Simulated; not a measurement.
# Magnetic orders of Sr$_{2}$NiIrO$_{6}$

Computed with DFT PBE, scalar-relativistic, plane waves, PAW.

```yaml
crystal:
  lattice:
    - [-2.80404, 2.80404, 4.01535]
    - [2.80404, -2.80404, 4.01535]
    - [2.80404, 2.80404, -4.01535]
  atoms:
    - { symbol: Sr, position: [0.25000, 0.75000, 0.50000] }
    - { symbol: Sr, position: [0.75000, 0.25000, 0.50000] }
    - { symbol: Ni, position: [0.00000, 0.00000, 0.00000] }
    - { symbol: Ir, position: [0.50000, 0.50000, 0.00000] }
    - { symbol: O, position: [0.25647, 0.25647, 0.00000] }
    - { symbol: O, position: [0.74353, 0.74353, 0.00000] }
    - { symbol: O, position: [0.22278, 0.28961, 0.51239] }
    - { symbol: O, position: [0.77722, 0.71039, 0.48761] }
    - { symbol: O, position: [0.28961, 0.77722, 0.06683] }
    - { symbol: O, position: [0.71039, 0.22278, 0.93317] }
```

```
plane-wave cutoff                               : 420 eV
Γ-centred k-mesh                                : 10×10×10
occupation rule                                 : Gaussian smearing, 0.1 eV
list of starting moments (μB, in atom order)    : 0 0 2 1 0 0 0 0 0 0
check for lower electronic states after the SCF : off
```

All runs keep this geometry, which isn't relaxed for the lowest state (largest force there 0.190 eV/Å, pressure -2.3 GPa; forces reach 0.68 eV/Å in another state) and needn't be a stable compound; relaxing each order can shift differences of a few meV. Signs run over the atoms with starting moments. The large starts are 0 0 3.5 2.5 0 0 0 0 0 0 μB. The small starts are 0 0 0.5 0.5 0 0 0 0 0 0 μB. Spin–orbit coupling is left out, which for heavy magnetic ions can matter as much as these differences. No Hubbard U is used, and semilocal functionals often make open-shell oxides metallic. Site moments are spin moments in atom-centred spheres that scale with the neighbour distance. The states are those that the runs reached from these starts; a lower one can exist.

**Question.** Starts tried: no spin; ferromagnetic; large parallel starting moments; ferrimagnetic in the cell, signs +-; small parallel starting moments. Which state comes out lowest, and what are the moments?

**Answer.** The lowest state is ferromagnetic, reached from every spin-polarised start, with site moments (μB) Ni +1.66, Ir +1.10, O +0.23 (×2), O +0.24 (×4).

| start | ends | energy above lowest (meV/atom) | site moments (μB) | gap on mesh (eV) | P (GPa) |
| --- | --- | --- | --- | --- | --- |
| no spin | non-magnetic | 64.8 | none over 0.05 | metal | -3.2 |
| ferromagnetic | ferromagnetic | 0.00 | Ni +1.66, Ir +1.10, O +0.23 (×2), O +0.24 (×4) | metal | -2.2 |
| large parallel starting moments | ferromagnetic | 0.00 | Ni +1.66, Ir +1.10, O +0.23 (×2), O +0.24 (×4) | metal | -2.2 |
| ferrimagnetic in the cell, signs +- | ferromagnetic | 0.00 | Ni +1.66, Ir +1.10, O +0.23 (×2), O +0.24 (×4) | metal | -2.2 |
| small parallel starting moments | ferromagnetic | 0.00 | Ni +1.66, Ir +1.10, O +0.23 (×2), O +0.24 (×4) | metal | -2.3 |

Cost: 5 runs of about 23 core-minutes in all, on Arm Neoverse V2 (shared hosts).